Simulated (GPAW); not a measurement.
Runs of GPAW 26.7.0 on ZnS (Wurtzite-2H). It takes space group P6_3mc (No. 186, hexagonal). The conventional cell has a = 3.811 Å, b = 3.811 Å, c = 6.234 Å, α = 90.00°, β = 90.00°, γ = 120.00°. Around Zn (site symmetry 3m) lie 4 S at 2.31 to 2.40 Å. S (site symmetry 3m) has 4 Zn at 2.31 to 2.40 Å as nearest neighbours. 

```csv
task,level,potentials or basis,cell,k mesh,cutoff (eV),smearing,maxiter,band path,band points,kernel,response ecut,gap on the mesh (eV),pressure (GPa),relaxed volume (Å³/atom),largest force (eV/Å)
band structure,SCAN,"GPAW PAW data sets (gpaw-data 1.2.1), pw",as given,6 × 6 × 3,600,fermi-dirac 0.05 eV,150,"GMKGALHA,LM,KH",60,-,-,2.75,(a),-,0.32
eps q,RPBE,"the program's PAW data sets (release 1.2.1) made for this functional, pw",as given,7 × 7 × 4,450,fermi-dirac 0.001 eV,150,-,-,ALDA,50 eV,2.42,-,-,-
single point,RPBE,"the program's PAW data sets (release 1.2.1) made for this functional, pw",as given,7 × 7 × 4,450,fermi-dirac 0.05 eV,80,-,-,-,-,2.42,4.8,-,0.34
band structure,TASK,"GPAW PAW data sets (gpaw-data 1.2.1), pw",as given,6 × 6 × 3,600,fermi-dirac 0.05 eV,150,"GMKGALHA,LM,KH",60,-,-,3.97,5.6,-,0.32
band structure,GLLB-SC,"the program's PAW data sets (release 1.2.1) made for this functional, pw",as given,6 × 6 × 3,600,fermi-dirac 0.05 eV,150,"GMKGALHA,LM,KH",80,-,-,(c),-,-,-
relaxation of cell and atoms,revTPSS+D3,"GPAW PAW data sets (gpaw-data 1.2.1), pw",relaxed,6 × 6 × 3,600,fermi-dirac 0.05 eV,150,-,-,-,-,2.47,0.0,18.90,0.01
relaxation of cell and atoms,RPBE+D4,"the program's PAW data sets (release 1.2.1) made for this functional, pw",relaxed,6 × 6 × 3,600,fermi-dirac 0.05 eV,150,-,-,-,-,(b),0.1,19.37,-
```

Alike in all rows: no spin polarisation.

Q: Estimate the missing entries.

A: (a) -0.7; (b) 2.43; (c) 3.77.

Caveats: the PAW data sets were made with another functional, which shifts forces and pressure a little (some runs); the real-space grid changes only in steps as the cell moves (some runs); an odd mesh through Γ misses points on the zone boundary, where band edges often lie (some runs); the cutoff is short for stress and forces, so pressures can be off by a GPa or more (some runs); the GLLB-SC gap is the Kohn-Sham gap of the path plus the derivative discontinuity (some runs); a model potential gives levels but no total energy (some runs).

Runs at the PBE level aren't shown here.

Time and hardware: 7 timed runs behind this (inputs of 4 atoms) needed 28 s to 17 min of wall time each (median 6.2 min), on one thread of various Arm Neoverse and Intel Xeon processors. Of these: RPBE single point, 28 s; GLLB-SC band structure, 2.3 min; TASK band structure, 5.2 min; SCAN band structure, 6.2 min; revTPSS+D3 cell relaxation, 7.8 min; RPBE+D4 cell relaxation, 17 min. This isn't a like-for-like benchmark. The hosts were shared with other jobs.
